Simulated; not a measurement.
LiAlO₂: consecutive steps of a trajectory

Theory: DFT PBE, scalar-relativistic, plane waves, PAW. Settings: plane waves to 420 eV, k-mesh 2×2×2 (shifted by 0.5, 0.5, 0.5 steps), Fermi–Dirac smearing 0.039 eV. The mesh is coarse. No spin polarisation.

16 atoms, starting at 1.01 times the perfect crystal's volume (space group R-3m, the cell as given, not relaxed at this level); Nosé–Hoover thermostat at 450 K, fixed cell; 150 steps of 0.75 fs. The run is short and not equilibrated.

Positions in Å, velocities in 0.01 Å/fs, forces in eV/Å; dE is the potential energy from the first frame shown.

```xyz
16
Lattice="2.8025 4.8541 0.0000 -2.8025 4.8541 0.0000 0.0000 3.2361 4.7213" Properties=species:S:1:pos:R:3:v100:R:3:forces:R:3 pbc="T T T" time_fs=37.50 dE_eV=0.0000 T_K=246
Li   -0.0682    0.0863    0.0168    0.2462   -0.6762    0.9194    0.1097   -0.1417   -0.0182
Li   -1.3155    2.5543   -0.0083   -0.1626    0.2410    0.2097   -0.1944   -0.2615   -0.0129
Li    1.5896    2.5359   -0.0378   -0.7442    0.4235   -0.0493   -0.3651   -0.2049    0.0825
Li   -0.0859    4.7158   -0.0175    0.3446   -0.0853    0.6315    0.2316    0.2752    0.1098
Al    0.0235    6.4040    2.2793    0.1774   -0.0592    0.2681   -0.2580    0.9031    0.5268
Al    1.4220    4.0418    2.4349    0.2275   -0.0837   -0.0194   -0.6508   -0.0638   -0.7994
Al   -1.4713    4.0735    2.4232    0.2280   -0.0949   -0.3341    1.1387   -0.8049   -0.4742
Al   -0.0022    1.6813    2.3046   -0.0166    0.0613    0.0684    0.1430   -0.5723    0.1585
O    -0.0016    9.6430    3.4372    0.3194    0.1535   -0.6161   -0.3245    0.5087   -0.0667
O     1.4509    7.2291    3.3972   -0.2546   -0.1739    0.6723   -0.7319    0.6235   -0.2935
O    -1.4272    7.2549    3.3621   -0.3836    0.3179   -0.3077    0.4668    0.2900   -0.0343
O    -0.0292    4.9045    3.4072   -0.1153   -0.1544   -0.6448    0.3997   -0.6953   -0.0630
O    -0.0304    3.2781    1.3293   -0.3200   -0.8678   -0.0224    0.4422   -0.1217    0.2863
O    -1.4111    5.6114    1.3451    0.5459   -0.0482   -0.1523   -0.2245    0.6899   -0.2679
O     1.4223    5.6521    1.3297   -0.4007    0.5069    0.1343    0.1292   -0.1835    0.0900
O     0.0214    8.0897    1.2988   -0.2932    0.6058    0.2232   -0.3116   -0.2409    0.7764
16
Lattice="2.8025 4.8541 0.0000 -2.8025 4.8541 0.0000 0.0000 3.2361 4.7213" Properties=species:S:1:pos:R:3:v100:R:3:forces:R:3 pbc="T T T" time_fs=38.25 dE_eV=-0.0034 T_K=248
Li   -0.0663    0.0812    0.0237    0.2577   -0.6909    0.9172    0.1036   -0.1197   -0.0494
Li   -1.3168    2.5560   -0.0067   -0.1834    0.2132    0.2076   -0.2005   -0.2794   -0.0331
Li    1.5838    2.5390   -0.0381   -0.7823    0.4013   -0.0404   -0.3424   -0.2331    0.0903
Li   -0.0832    4.7153   -0.0127    0.3690   -0.0559    0.6427    0.2256    0.2898    0.0862
Al    0.0248    6.4037    2.2814    0.1701   -0.0347    0.2825   -0.3050    0.9305    0.5177
Al    1.4237    4.0411    2.4347    0.2101   -0.0851   -0.0406   -0.6672   -0.0357   -0.7822
Al   -1.4695    4.0727    2.4206    0.2586   -0.1164   -0.3467    1.1212   -0.7870   -0.4280
Al   -0.0023    1.6817    2.3051   -0.0129    0.0452    0.0731    0.1390   -0.6299    0.1827
O     0.0007    9.6442    3.4325    0.3045    0.1773   -0.6189   -0.3531    0.5304   -0.0165
O     1.4488    7.2279    3.4022   -0.2878   -0.1456    0.6588   -0.7193    0.6389   -0.3492
O    -1.4300    7.2573    3.3598   -0.3620    0.3307   -0.3085    0.5099    0.2553    0.0184
O    -0.0300    4.9033    3.4023   -0.0970   -0.1863   -0.6472    0.4171   -0.7021    0.0023
O    -0.0327    3.2716    1.3291   -0.3002   -0.8729   -0.0102    0.4523   -0.0440    0.2513
O    -1.4071    5.6112    1.3439    0.5357   -0.0168   -0.1650   -0.2663    0.6992   -0.2838
O     1.4193    5.6559    1.3307   -0.3943    0.4983    0.1378    0.1794   -0.2287    0.0547
O     0.0192    8.0943    1.3006   -0.3074    0.5948    0.2578   -0.2942   -0.2845    0.7389
16
Lattice="2.8025 4.8541 0.0000 -2.8025 4.8541 0.0000 0.0000 3.2361 4.7213" Properties=species:S:1:pos:R:3:v100:R:3:forces:R:3 pbc="T T T" time_fs=39.00 dE_eV=-0.0058 T_K=250
Li   -0.0643    0.0759    0.0306    0.2686   -0.7033    0.9119    0.0976   -0.0976   -0.0804
Li   -1.3182    2.5575   -0.0052   -0.2049    0.1835    0.2034   -0.2065   -0.2969   -0.0533
Li    1.5778    2.5419   -0.0384   -0.8181    0.3762   -0.0306   -0.3196   -0.2612    0.0983
Li   -0.0804    4.7150   -0.0079    0.3928   -0.0250    0.6514    0.2193    0.3043    0.0623
Al    0.0261    6.4035    2.2835    0.1615   -0.0095    0.2967   -0.3520    0.9544    0.5089
Al    1.4252    4.0405    2.4343    0.1924   -0.0858   -0.0614   -0.6794   -0.0054   -0.7610
Al   -1.4674    4.0717    2.4180    0.2888   -0.1374   -0.3581    1.0966   -0.7631   -0.3799
Al   -0.0024    1.6820    2.3057   -0.0092    0.0276    0.0784    0.1344   -0.6890    0.2094
O     0.0030    9.6457    3.4279    0.2885    0.2020   -0.6196   -0.3770    0.5508    0.0308
O     1.4466    7.2269    3.4071   -0.3205   -0.1167    0.6428   -0.7030    0.6514   -0.4032
O    -1.4327    7.2598    3.3574   -0.3386    0.3419   -0.3070    0.5497    0.2175    0.0724
O    -0.0307    4.9017    3.3975   -0.0780   -0.2184   -0.6466    0.4322   -0.7050    0.0664
O    -0.0349    3.2650    1.3291   -0.2801   -0.8745    0.0003    0.4589    0.0351    0.2129
O    -1.4031    5.6111    1.3426    0.5236    0.0149   -0.1785   -0.3052    0.7036   -0.2977
O     1.4164    5.6596    1.3318   -0.3857    0.4878    0.1396    0.2281   -0.2719    0.0187
O     0.0168    8.0987    1.3027   -0.3207    0.5819    0.2907   -0.2741   -0.3270    0.6955
16
Lattice="2.8025 4.8541 0.0000 -2.8025 4.8541 0.0000 0.0000 3.2361 4.7213" Properties=species:S:1:pos:R:3:v100:R:3:forces:R:3 pbc="T T T" time_fs=39.75 dE_eV=-0.0075 T_K=252
Li   -0.0623    0.0706    0.0374    0.2789   -0.7135    0.9034    0.0917   -0.0752   -0.1110
Li   -1.3198    2.5588   -0.0037   -0.2271    0.1519    0.1971   -0.2125   -0.3137   -0.0734
Li    1.5716    2.5446   -0.0386   -0.8515    0.3481   -0.0200   -0.2967   -0.2890    0.1064
Li   -0.0773    4.7149   -0.0030    0.4159    0.0074    0.6577    0.2126    0.3184    0.0384
Al    0.0272    6.4035    2.2858    0.1517    0.0164    0.3107   -0.3985    0.9745    0.5003
Al    1.4266    4.0399    2.4338    0.1743   -0.0857   -0.0816   -0.6878    0.0268   -0.7360
Al   -1.4652    4.0706    2.4153    0.3183   -0.1577   -0.3682    1.0650   -0.7335   -0.3302
Al   -0.0024    1.6821    2.3063   -0.0057    0.0083    0.0846    0.1294   -0.7493    0.2383
O     0.0051    9.6473    3.4232    0.2715    0.2277   -0.6182   -0.3960    0.5697    0.0749
O     1.4440    7.2262    3.4118   -0.3523   -0.0872    0.6244   -0.6831    0.6609   -0.4552
O    -1.4351    7.2624    3.3552   -0.3135    0.3514   -0.3029    0.5859    0.1768    0.1272
O    -0.0312    4.9000    3.3926   -0.0582   -0.2506   -0.6433    0.4452   -0.7035    0.1288
O    -0.0369    3.2585    1.3291   -0.2597   -0.8725    0.0090    0.4624    0.1151    0.1716
O    -1.3992    5.6114    1.3412    0.5098    0.0468   -0.1925   -0.3414    0.7033   -0.3091
O     1.4135    5.6632    1.3328   -0.3749    0.4753    0.1399    0.2748   -0.3127   -0.0176
O     0.0144    8.1030    1.3050   -0.3331    0.5671    0.3215   -0.2511   -0.3686    0.6468
16
Lattice="2.8025 4.8541 0.0000 -2.8025 4.8541 0.0000 0.0000 3.2361 4.7213" Properties=species:S:1:pos:R:3:v100:R:3:forces:R:3 pbc="T T T" time_fs=40.50 dE_eV=-0.0086 T_K=253
Li   -0.0601    0.0652    0.0441    0.2886   -0.7213    0.8917    0.0860   -0.0529   -0.1410
Li   -1.3216    2.5598   -0.0022   -0.2500    0.1186    0.1887   -0.2181   -0.3299   -0.0931
Li    1.5651    2.5471   -0.0387   -0.8827    0.3170   -0.0085   -0.2740   -0.3162    0.1143
Li   -0.0741    4.7151    0.0020    0.4384    0.0414    0.6616    0.2055    0.3321    0.0145
Al    0.0283    6.4037    2.2882    0.1407    0.0428    0.3245   -0.4441    0.9904    0.4915
Al    1.4278    4.0392    2.4331    0.1561   -0.0846   -0.1011   -0.6926    0.0608   -0.7075
Al   -1.4627    4.0694    2.4125    0.3468   -0.1771   -0.3770    1.0265   -0.6984   -0.2792
Al   -0.0024    1.6821    2.3070   -0.0023   -0.0126    0.0915    0.1245   -0.8099    0.2688
O     0.0070    9.6491    3.4186    0.2537    0.2543   -0.6149   -0.4100    0.5869    0.1158
O     1.4413    7.2256    3.4164   -0.3833   -0.0572    0.6037   -0.6599    0.6674   -0.5050
O    -1.4374    7.2651    3.3529   -0.2867    0.3590   -0.2964    0.6183    0.1335    0.1824
O    -0.0315    4.8980    3.3878   -0.0379   -0.2827   -0.6371    0.4559   -0.6976    0.1891
O    -0.0388    3.2519    1.3292   -0.2391   -0.8669    0.0158    0.4629    0.1953    0.1280
O    -1.3955    5.6118    1.3397    0.4944    0.0786   -0.2070   -0.3746    0.6983   -0.3179
O     1.4108    5.6667    1.3339   -0.3621    0.4611    0.1385    0.3188   -0.3510   -0.0538
O     0.0118    8.1072    1.3075   -0.3444    0.5504    0.3501   -0.2251   -0.4090    0.5931
16
Lattice="2.8025 4.8541 0.0000 -2.8025 4.8541 0.0000 0.0000 3.2361 4.7213" Properties=species:S:1:pos:R:3:v100:R:3:forces:R:3 pbc="T T T" time_fs=41.25 dE_eV=-0.0090 T_K=254
Li   -0.0579    0.0598    0.0508    0.2978   -0.7268    0.8769    0.0803   -0.0304   -0.1706
Li   -1.3236    2.5606   -0.0009   -0.2734    0.0835    0.1783   -0.2234   -0.3453   -0.1122
Li    1.5583    2.5494   -0.0387   -0.9116    0.2832    0.0038   -0.2515   -0.3427    0.1220
Li   -0.0708    4.7155    0.0070    0.4602    0.0768    0.6629    0.1981    0.3453   -0.0093
Al    0.0293    6.4042    2.2907    0.1284    0.0696    0.3381   -0.4884    1.0021    0.4824
Al    1.4289    4.0386    2.4323    0.1377   -0.0827   -0.1198   -0.6942    0.0962   -0.6757
Al   -1.4599    4.0680    2.4096    0.3744   -0.1956   -0.3844    0.9813   -0.6583   -0.2272
Al   -0.0025    1.6820    2.3077    0.0010   -0.0351    0.0993    0.1197   -0.8702    0.3004
O     0.0089    9.6511    3.4140    0.2353    0.2816   -0.6098   -0.4191    0.6022    0.1534
O     1.4383    7.2253    3.4209   -0.4132   -0.0270    0.5807   -0.6334    0.6710   -0.5522
O    -1.4394    7.2678    3.3507   -0.2586    0.3646   -0.2874    0.6467    0.0877    0.2375
O    -0.0318    4.8957    3.3831   -0.0172   -0.3146   -0.6283    0.4643   -0.6871    0.2471
O    -0.0405    3.2455    1.3294   -0.2186   -0.8576    0.0205    0.4607    0.2754    0.0826
O    -1.3918    5.6126    1.3381    0.4776    0.1101   -0.2218   -0.4048    0.6887   -0.3237
O     1.4081    5.6701    1.3349   -0.3474    0.4452    0.1355    0.3599   -0.3865   -0.0893
O     0.0092    8.1112    1.3102   -0.3546    0.5319    0.3762   -0.1962   -0.4483    0.5350
16
Lattice="2.8025 4.8541 0.0000 -2.8025 4.8541 0.0000 0.0000 3.2361 4.7213" Properties=species:S:1:pos:R:3:v100:R:3:forces:R:3 pbc="T T T" time_fs=42.00 dE_eV=-0.0091 T_K=255
Li   -0.0557    0.0543    0.0573    0.3064   -0.7301    0.8590    0.0749   -0.0079   -0.1996
Li   -1.3257    2.5611    0.0004   -0.2974    0.0469    0.1660   -0.2281   -0.3597   -0.1304
Li    1.5514    2.5514   -0.0386   -0.9382    0.2465    0.0169   -0.2293   -0.3682    0.1292
Li   -0.0672    4.7162    0.0119    0.4812    0.1136    0.6618    0.1902    0.3579   -0.0329
Al    0.0303    6.4048    2.2933    0.1149    0.0967    0.3515   -0.5308    1.0093    0.4727
Al    1.4299    4.0380    2.4313    0.1194   -0.0797   -0.1377   -0.6928    0.1326   -0.6411
Al   -1.4570    4.0664    2.4067    0.4006   -0.2130   -0.3905    0.9299   -0.6137   -0.1746
Al   -0.0024    1.6816    2.3085    0.0041   -0.0594    0.1080    0.1153   -0.9293    0.3324
O     0.0106    9.6533    3.4095    0.2166    0.3096   -0.6031   -0.4233    0.6155    0.1878
O     1.4351    7.2252    3.4251   -0.4419    0.0033    0.5557   -0.6039    0.6717   -0.5966
O    -1.4412    7.2706    3.3486   -0.2292    0.3681   -0.2759    0.6709    0.0398    0.2920
O    -0.0318    4.8933    3.3784    0.0040   -0.3458   -0.6169    0.4702   -0.6719    0.3022
O    -0.0420    3.2391    1.3295   -0.1983   -0.8448    0.0233    0.4558    0.3545    0.0361
O    -1.3883    5.6135    1.3364    0.4594    0.1412   -0.2369   -0.4320    0.6748   -0.3262
O     1.4055    5.6734    1.3359   -0.3308    0.4277    0.1309    0.3973   -0.4190   -0.1236
O     0.0065    8.1152    1.3132   -0.3633    0.5116    0.3997   -0.1643   -0.4864    0.4728
```

Problem. What is the next frame?

Solution.
```xyz
16
Lattice="2.8025 4.8541 0.0000 -2.8025 4.8541 0.0000 0.0000 3.2361 4.7213" Properties=species:S:1:pos:R:3:v100:R:3:forces:R:3 pbc="T T T" time_fs=42.75 dE_eV=-0.0090 T_K=256
Li   -0.0533    0.0489    0.0637    0.3144   -0.7309    0.8382    0.0696    0.0146   -0.2280
Li   -1.3280    2.5613    0.0016   -0.3219    0.0087    0.1518   -0.2322   -0.3732   -0.1476
Li    1.5442    2.5531   -0.0384   -0.9626    0.2073    0.0308   -0.2074   -0.3925    0.1359
Li   -0.0635    4.7172    0.0169    0.5015    0.1518    0.6583    0.1818    0.3698   -0.0563
Al    0.0311    6.4056    2.2959    0.1003    0.1240    0.3647   -0.5711    1.0119    0.4621
Al    1.4307    4.0374    2.4302    0.1010   -0.0758   -0.1546   -0.6888    0.1698   -0.6040
Al   -1.4539    4.0648    2.4038    0.4255   -0.2292   -0.3951    0.8727   -0.5650   -0.1218
Al   -0.0024    1.6811    2.3093    0.0072   -0.0852    0.1175    0.1114   -0.9862    0.3642
O     0.0121    9.6557    3.4050    0.1979    0.3383   -0.5949   -0.4228    0.6263    0.2191
O     1.4317    7.2254    3.4292   -0.4693    0.0337    0.5287   -0.5714    0.6694   -0.6380
O    -1.4428    7.2733    3.3466   -0.1987    0.3694   -0.2620    0.6907   -0.0100    0.3455
O    -0.0317    4.8905    3.3738    0.0253   -0.3764   -0.6031    0.4736   -0.6519    0.3543
O    -0.0434    3.2328    1.3297   -0.1781   -0.8284    0.0239    0.4488    0.4322   -0.0108
O    -1.3849    5.6147    1.3346    0.4401    0.1715   -0.2521   -0.4561    0.6566   -0.3254
O     1.4031    5.6765    1.3369   -0.3126    0.4088    0.1248    0.4307   -0.4485   -0.1565
O     0.0038    8.1189    1.3162   -0.3706    0.4896    0.4203   -0.1296   -0.5233    0.4072
```

Cost: 1 run of about 2 core-minutes (earlier runs that led there not counted), on AMD EPYC 9R45 (Zen 5) (shared hosts).